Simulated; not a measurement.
The system is MoPt2.

```xyz
3
Lattice="-1.3740 1.9575 4.1190 1.3740 -1.9575 4.1190 1.3740 1.9575 -4.1190" Properties=species:S:1:pos:R:3 pbc="T T T"
Pt    0.0000    0.0000    2.9080
Pt    0.0000    0.0000    5.3300
Mo    0.0000    0.0000    0.0000
```

| Quantity | Value |
| --- | --- |
| Program | unnamed code |
| Task | relaxation of cell and atoms |
| Functional | PBEsol |
| Dispersion | D3(BJ)-ATM |
| Potentials or basis | built-in PAW |
| Cutoff | 420 eV (not typed: the program's choice for these potentials) |
| k mesh | 12 × 12 × 12 |
| Occupations | fermi-dirac, width 0.05 eV |
| Spin | no spin polarisation |

At the start: volume 14.77 Å³/atom.

Q: How do energy, volume and symmetry change on relaxing?

A: It ends after 7 steps and the volume is 14.59 Å³/atom (-1.3 %); space group Immm (No. 71, to 0.05 Å).

Step by step:
```tsv
step	energy change (eV)	largest force (eV/Å)	volume (Å³)
1	0.0000	4.9277	44.31
2	-0.4833	1.5174	42.75
3	-0.5556	0.2485	44.87
4	-0.5945	0.1179	43.92
5	-0.5963	0.0004	43.78
6	-0.5964	0.0003	43.76
7	-0.5962	0.0003	43.76
```

Final structure:
```
Pt Mo
1.0
    -1.36638    1.94999    4.10559
     1.36638   -1.94999    4.10559
     1.36638    1.94999   -4.10559
Pt Mo
2 1
Direct
  0.33649 0.33649 0.00000
  0.66351 0.66351 0.00000
  0.00000 0.00000 0.00000
```

Caveat: the plane-wave basis is chosen anew once the cell has moved, so the energies of steps on either side of that aren't comparable; pairwise dispersion overbinds metals, which lowers pressure and volume; the PAW data sets come from PBE, with cores solved anew for the run's functional, which leaves a small shift of forces and pressure.

The run behind this (3 atoms in its input) needed 76 s of wall time on 2 threads of AMD EPYC 7R43 (Zen 3), with a peak memory of 0.63 GiB. The command was `dft run input.yaml --threads 2 --pin off --max-ram 5632MiB --backend cpu --events-out ev --progress --plain --runs-dir out`. The host was shared, and the program was a development build.
